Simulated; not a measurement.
EuCo2P2:

```
CELL_PARAMETERS angstrom
-1.89076 1.89076 5.43496
1.89076 -1.89076 5.43496
1.89076 1.89076 -5.43496
ATOMIC_POSITIONS crystal
Eu 0.00000 0.00000 0.00000
Co 0.25000 0.75000 0.50000
Co 0.75000 0.25000 0.50000
P 0.35210 0.35210 0.00000
P 0.64790 0.64790 0.00000
```

The cell is a database's computed one.

Base run:

| Property | Result |
| --- | --- |
| Program | unnamed code |
| Functional | PBE |
| Potentials or basis | built-in PAW |
| Cutoff | 420 eV (not typed: the program's choice for these potentials) |
| k mesh | 8 × 8 × 8 |
| Occupations | fermi-dirac, width 0.05 eV |
| Spin | collinear spin, ferromagnetic start |
| Starting moments | [14.0, 4.0, 4.0, 0.0, 0.0] μB |
| Fixed moment | 22 μB |

Its results: pressure 67.4 GPa; site moments Eu +7.76; Co +3.29; P +1.05 μB; largest force 6.128 eV/Å.

Problem. The run is repeated on the same cell with these changes: fixed moment from 22 μB to 5.5 μB; moments at the start from [14.0, 4.0, 4.0, 0.0, 0.0] to [3.5, 1.0, 1.0, 0.0, 0.0]. What comes out?

Solution. Pressure 1.5 GPa; site moments Eu +6.63; Co -0.58; P -0.04 μB; largest force 0.562 eV/Å.

Caveats: the total moment is fixed, so each spin has its own Fermi level; the thresholds are loose for stress; the pressure on the cell as given is tens of GPa (some runs); forces of over 1 eV/Å show positions far from the minimum, so gaps and moduli don't describe the material at rest (some runs).

Time and hardware: of two timed runs behind this (PBE single point; inputs of 5 atoms), the shorter needed 28 s of wall time and the longer 39 s, on 2 threads of AMD EPYC 7R43 (Zen 3). Launch command: `dft run input.yaml --threads 2 --pin off --max-ram 5632MiB --backend cpu --events-out ev --progress --plain --runs-dir out`. The hosts were shared with other jobs. The program was a development build.
